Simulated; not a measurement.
**Calculated quadrupolar parameters for KPH₂O₄**

The cell is a Materials Project structure (computed, not necessarily an observed phase), atoms as given.

Space group I-4 (No. 82); a = 9.1258, c = 10.3424 Å.

```csv
site,Wyckoff,site symmetry,x,y,z
K,8g,1,0.2551,0.9589,0.3665
H5,8g,1,0.2341,0.4639,0.1321
H9,8g,1,0.2633,0.5998,0.2169
P,8g,1,0.7803,0.0716,0.9998
O17,8g,1,0.7780,0.3400,0.3879
O21,8g,1,0.6812,0.0369,0.1107
O25,8g,1,0.3494,0.4238,0.4367
O29,8g,1,0.2949,0.5532,0.1357
```

One atom of each set is listed; the run and its k-mesh use a cell of 32 atoms with edges of 8.27, 8.27, 8.27 Å.

All values are calculated (DFT, r2SCAN, plane waves and PAW, scalar-relativistic, 500 eV cutoff, Γ-centred 4×4×4 k-points, Fermi–Dirac smearing 0.02 eV), not measured.

V_zz is the principal component of the electric field gradient with the largest magnitude, η = (V_xx − V_yy)/V_zz and C_Q = eQV_zz/h.

⁴¹K: I = 3/2, Q = 73.40 mb; H-2: I = 1, Q = 2.858 mb; 17O: I = 5/2, Q = -25.58 mb. Quadrupole moments are those of Pyykkö's year-2017 table.

(1) Which values are expected at the nuclei?

Answers

(1) 

```json
{"site": "K", "atoms": "4", "first shell": "7 O at 2.71–3.19 Å; also 1 O at 3.58 Å", "V_zz (10²¹ V/m²)": "-0.79", "η": "0.65", "C_Q (MHz)": "-1.41"}
{"site": "H5", "atoms": "4", "first shell": "1 O at 0.99 Å; also 1 O at 1.84 Å", "V_zz (10²¹ V/m²)": "3.31", "η": "0.13", "C_Q (MHz)": "0.229"}
{"site": "H9", "atoms": "4", "first shell": "1 O at 0.99 Å; also 1 O at 1.89 Å", "V_zz (10²¹ V/m²)": "3.40", "η": "0.15", "C_Q (MHz)": "0.235"}
{"site": "P", "atoms": "4", "first shell": "4 O at 1.49–1.63 Å", "V_zz (10²¹ V/m²)": "-7.72", "η": "0.65", "C_Q (MHz)": "–"}
{"site": "O17", "atoms": "4", "first shell": "1 P at 1.51 Å; also 2 H at 1.84–1.89 Å, 1 K at 2.75 Å", "V_zz (10²¹ V/m²)": "8.74", "η": "0.10", "C_Q (MHz)": "-5.40"}
{"site": "O21", "atoms": "4", "first shell": "1 P at 1.49 Å; also 3 K at 2.71–2.88 Å", "V_zz (10²¹ V/m²)": "8.21", "η": "0.13", "C_Q (MHz)": "-5.08"}
{"site": "O25", "atoms": "4", "first shell": "2 P at 1.63 Å, angle 133°", "V_zz (10²¹ V/m²)": "13.49", "η": "0.40", "C_Q (MHz)": "-8.34"}
{"site": "O29", "atoms": "4", "first shell": "2 H at 0.99 Å, angle 103°; also 3 K at 2.82–3.19 Å", "V_zz (10²¹ V/m²)": "-14.45", "η": "0.75", "C_Q (MHz)": "8.94"}
```

At H5 and H9 V_zz points along its bond to O (within 2°) in each case. At O17 and O21 V_zz points along its bond to P (within 3°) in each case. At O25 V_zz runs parallel to the line that joins its two neighbours (within 1°).

P has no stable isotope with a ground-state quadrupole moment in the table, so no C_Q is given.

The largest force is 0.7 eV/Å, so the atoms aren't at the calculated equilibrium and relaxing them would move these values. The lattice is static: at room temperature water may turn and average the couplings of its hydrogen.

The run behind this (32 atoms in its input) took 3.3 min (wall time) on one thread of Arm Neoverse V2. Command: `dft run input.yaml --threads 1 --pin off --max-ram 2560MiB --backend cpu --events-out ev --progress --plain --runs-dir out`. The host was shared with other jobs. The program was a development build.
